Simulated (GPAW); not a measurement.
Crystal: LaN.

```
La N
1.0
     4.45848    0.00000    0.00000
     0.00000    4.45848    0.00000
     0.00000    0.00000    3.75611
La N
2 2
Direct
  0.00000 0.50000 0.73851
  0.50000 0.00000 0.26149
  0.00000 0.00000 0.00000
  0.50000 0.50000 0.00000
```

The cell comes from a database or a generator and needn't be the stable form of this composition.

```yaml
Program: GPAW 26.7.0
Task: single point
Functional: PBE
Potentials_or_basis: GPAW PAW data sets (gpaw-data 1.2.1)
Cutoff: 800 eV
Basis: pw
k_mesh: 6 × 6 × 7
Occupations: fermi-dirac, width 0.05 eV
Spin: no spin polarisation
```

On this cell: pressure -0.1 GPa; largest force under 0.003 eV/Å; band gap on the k mesh 1.68 eV, indirect (least direct gap 1.95 eV).

The same run follows on a disturbed copy (atoms moved at random, drawn with an rms of 0.05 Å):

```
La N
1.0
     4.45848    0.00000    0.00000
     0.00000    4.45848    0.00000
     0.00000    0.00000    3.75611
La N
2 2
Direct
  0.99752 0.51356 0.73034
  0.49112 0.00107 0.26197
  0.00232 0.00734 0.00886
  0.49453 0.48847 0.01538
```

Q: What does the disturbed cell give?

A: The energy moves by +15.4 meV/atom; pressure -0.6 GPa; largest force 0.687 eV/Å; band gap on the k mesh 1.67 eV, indirect (least direct gap 1.92 eV).

Forces on the atoms (eV/Å):
```
La  -0.078 -0.472  0.493
La   0.227  0.181  0.177
N   -0.222 -0.274 -0.308
N    0.074  0.564 -0.363
```

Stress tensor (GPa, compression positive):
```
-0.72  0.12  0.50
 0.12 -0.14  0.52
 0.50  0.52 -1.01
```

Caveats: one-centre terms of the f shell are cut off; spin-orbit coupling is left out, which moves the levels of the heavy elements; an odd mesh through Γ misses points on the zone boundary, where band edges often lie.

Time and hardware: of two timed runs behind this (PBE single point; inputs of 4 atoms), the shorter took 97 s of wall time and the longer 5.6 min, on one thread of Arm Neoverse V2. The hosts were shared with other jobs, which can slow a run.
